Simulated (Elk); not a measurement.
# Band structure of Hg

```
CELL_PARAMETERS angstrom
0.00000 2.39191 2.39191
2.39191 0.00000 2.39191
2.39191 2.39191 0.00000
ATOMIC_POSITIONS crystal
Hg 0.00000 0.00000 0.00000
```

Structure from Materials Project entry mp-753304 (possibly hypothetical), not relaxed further.

No spin–orbit coupling, which matters for the heavy atoms here.

Level of theory: DFT, PBE, all-electron APW+lo, Dirac cores, scalar-relativistic bands (Elk 11.2.3 with local patches).

The runs use a Γ-centred 10×10×10 k mesh, Fermi–Dirac smearing of 0.0136 eV, R·Kmax = 8 on the mean sphere radius, lmax = 10, no spin polarisation; no run of a second program bears this one out, and levels, gaps and moments can depend on Elk's basis and start.

Points in fractions of the reciprocal vectors of this cell: Γ (0, 0, 0), X (0.5, 0, 0.5), U (0.625, 0.25, 0.625), K (0.375, 0.375, 0.75), L (0.5, 0.5, 0.5), W (0.5, 0.25, 0.75). The path joins them by straight lines in the order Γ–X–U–K–Γ–L–W–X; legs that retrace an earlier one aren't tabulated. Energies are in eV from the Fermi level.

Problem. Metal or insulator at this level of theory?

Solution. No gap opens: metallic or semimetallic.

Problem. Tabulate bands 5 to 12, counted from the lowest band of the run, along the path.

Solution. 
| k (1/Å) | point | band 5 | band 6 | band 7 | band 8 | band 9 | band 10 | band 11 | band 12 |
| --- | --- | --- | --- | --- | --- | --- | --- | --- | --- |
| 0.00 | Γ | -6.37 | -6.37 | -6.37 | -5.91 | -5.91 | 13.48 | 13.65 | 13.65 |
| 0.13 |  | -6.39 | -6.36 | -6.36 | -5.92 | -5.90 | 13.28 | 13.32 | 13.32 |
| 0.25 |  | -6.43 | -6.30 | -6.30 | -5.96 | -5.87 | 12.49 | 12.51 | 12.51 |
| 0.38 |  | -6.50 | -6.22 | -6.22 | -6.00 | -5.84 | 11.53 | 11.53 | 11.56 |
| 0.50 |  | -6.59 | -6.11 | -6.11 | -5.95 | -5.79 | 10.50 | 10.52 | 10.52 |
| 0.63 |  | -6.65 | -5.97 | -5.97 | -5.74 | -5.58 | 9.16 | 9.56 | 9.56 |
| 0.75 |  | -6.69 | -5.83 | -5.83 | -5.68 | -4.88 | 7.55 | 8.69 | 8.69 |
| 0.88 |  | -6.79 | -5.68 | -5.68 | -5.63 | -3.99 | 5.84 | 7.95 | 7.95 |
| 1.00 |  | -6.89 | -5.58 | -5.56 | -5.56 | -2.94 | 4.14 | 7.36 | 7.36 |
| 1.13 |  | -6.96 | -5.55 | -5.46 | -5.46 | -1.76 | 2.52 | 6.95 | 6.95 |
| 1.25 |  | -6.99 | -5.52 | -5.40 | -5.40 | -0.46 | 1.00 | 6.74 | 6.74 |
| 1.31 | X | -7.00 | -5.52 | -5.39 | -5.39 | 0.11 | 0.40 | 6.71 | 6.71 |
| 1.37 |  | -6.99 | -5.53 | -5.41 | -5.39 | 0.10 | 0.43 | 6.58 | 6.74 |
| 1.49 |  | -6.93 | -5.57 | -5.49 | -5.41 | 0.09 | 0.64 | 5.75 | 6.91 |
| 1.60 |  | -6.81 | -5.63 | -5.62 | -5.45 | 0.04 | 1.03 | 4.67 | 7.24 |
| 1.72 |  | -6.65 | -5.79 | -5.72 | -5.50 | -0.11 | 1.58 | 3.70 | 7.73 |
| 1.78 | U | -6.56 | -5.88 | -5.76 | -5.53 | -0.26 | 1.90 | 3.32 | 8.03 |
| 1.84 |  | -6.53 | -5.92 | -5.78 | -5.53 | -0.32 | 2.00 | 3.27 | 7.98 |
| 1.96 |  | -6.48 | -6.06 | -5.82 | -5.51 | -0.46 | 2.07 | 3.55 | 7.32 |
| 2.09 |  | -6.45 | -6.22 | -5.86 | -5.49 | -0.54 | 2.01 | 4.09 | 6.54 |
| 2.21 |  | -6.47 | -6.26 | -5.87 | -5.48 | -0.56 | 2.00 | 4.28 | 6.31 |
| 2.33 |  | -6.46 | -6.15 | -5.84 | -5.49 | -0.51 | 2.04 | 3.82 | 6.91 |
| 2.46 |  | -6.50 | -5.99 | -5.80 | -5.52 | -0.39 | 2.06 | 3.35 | 7.71 |
| 2.58 | K | -6.56 | -5.88 | -5.76 | -5.53 | -0.26 | 1.90 | 3.32 | 8.03 |
| 2.71 |  | -6.37 | -6.07 | -5.86 | -5.60 | -0.83 | 2.71 | 2.89 | 8.78 |
| 2.84 |  | -6.23 | -6.21 | -5.95 | -5.70 | -1.70 | 3.01 | 3.63 | 9.65 |
| 2.96 |  | -6.35 | -6.11 | -6.01 | -5.80 | -2.68 | 3.54 | 4.65 | 10.63 |
| 3.09 |  | -6.44 | -6.07 | -6.05 | -5.90 | -3.64 | 4.39 | 5.75 | 11.68 |
| 3.22 |  | -6.48 | -6.09 | -6.06 | -6.01 | -4.50 | 5.48 | 6.93 | 12.74 |
| 3.34 |  | -6.49 | -6.13 | -6.11 | -6.05 | -5.19 | 6.78 | 8.16 | 13.72 |
| 3.47 |  | -6.47 | -6.19 | -6.17 | -6.02 | -5.63 | 8.24 | 9.45 | 14.30 |
| 3.60 |  | -6.44 | -6.27 | -6.23 | -5.98 | -5.83 | 9.82 | 10.76 | 14.26 |
| 3.72 |  | -6.41 | -6.33 | -6.30 | -5.94 | -5.89 | 11.43 | 12.03 | 13.91 |
| 3.85 |  | -6.38 | -6.36 | -6.36 | -5.92 | -5.90 | 12.91 | 13.11 | 13.63 |
| 3.98 | Γ | -6.37 | -6.37 | -6.37 | -5.91 | -5.91 | 13.48 | 13.65 | 13.65 |
| 4.09 |  | -6.38 | -6.36 | -6.36 | -5.91 | -5.91 | 12.79 | 13.52 | 13.60 |
| 4.21 |  | -6.39 | -6.33 | -6.33 | -5.91 | -5.91 | 11.12 | 13.43 | 13.43 |
| 4.33 |  | -6.36 | -6.29 | -6.29 | -5.90 | -5.90 | 9.29 | 13.18 | 13.18 |
| 4.45 |  | -6.27 | -6.27 | -6.15 | -5.87 | -5.87 | 7.45 | 12.86 | 12.86 |
| 4.57 |  | -6.28 | -6.28 | -5.80 | -5.80 | -5.67 | 5.67 | 12.50 | 12.50 |
| 4.69 |  | -6.30 | -6.30 | -5.71 | -5.71 | -4.96 | 3.97 | 12.15 | 12.15 |
| 4.81 |  | -6.33 | -6.33 | -5.62 | -5.62 | -4.08 | 2.36 | 11.83 | 11.83 |
| 4.93 |  | -6.36 | -6.36 | -5.55 | -5.55 | -3.08 | 0.87 | 11.59 | 11.59 |
| 5.05 |  | -6.37 | -6.37 | -5.51 | -5.51 | -2.00 | -0.45 | 11.46 | 11.46 |
| 5.11 | L | -6.37 | -6.37 | -5.51 | -5.51 | -1.68 | -0.80 | 11.45 | 11.45 |
| 5.17 |  | -6.37 | -6.37 | -5.52 | -5.51 | -1.67 | -0.77 | 11.27 | 11.39 |
| 5.30 |  | -6.40 | -6.32 | -5.61 | -5.52 | -1.62 | -0.55 | 10.16 | 10.84 |
| 5.42 |  | -6.44 | -6.22 | -5.76 | -5.53 | -1.51 | -0.13 | 8.68 | 9.83 |
| 5.55 |  | -6.49 | -6.09 | -5.94 | -5.54 | -1.31 | 0.45 | 7.15 | 8.67 |
| 5.67 |  | -6.54 | -6.10 | -5.96 | -5.53 | -1.02 | 1.13 | 5.72 | 7.51 |
| 5.79 |  | -6.48 | -6.25 | -5.87 | -5.49 | -0.62 | 1.90 | 4.44 | 6.41 |
| 5.92 |  | -6.40 | -6.34 | -5.85 | -5.43 | -0.19 | 2.65 | 3.47 | 5.45 |
| 6.04 | W | -6.37 | -6.37 | -5.85 | -5.39 | 0.02 | 3.06 | 3.06 | 4.97 |
| 6.16 |  | -6.58 | -6.15 | -5.82 | -5.40 | 0.03 | 2.30 | 3.88 | 5.06 |
| 6.28 |  | -6.75 | -5.91 | -5.73 | -5.40 | 0.05 | 1.62 | 4.72 | 5.33 |
| 6.40 |  | -6.86 | -5.69 | -5.64 | -5.39 | 0.07 | 1.06 | 5.53 | 5.76 |
| 6.52 |  | -6.95 | -5.57 | -5.51 | -5.39 | 0.09 | 0.65 | 6.22 | 6.26 |
| 6.64 |  | -6.99 | -5.53 | -5.41 | -5.39 | 0.10 | 0.43 | 6.65 | 6.65 |
| 6.70 | X | -7.00 | -5.52 | -5.39 | -5.39 | 0.11 | 0.40 | 6.71 | 6.71 |

Cost: the Elk run behind this took 47 s (wall time) on one thread (processor not recorded). The command was `OMP_NUM_THREADS=1 elk`.
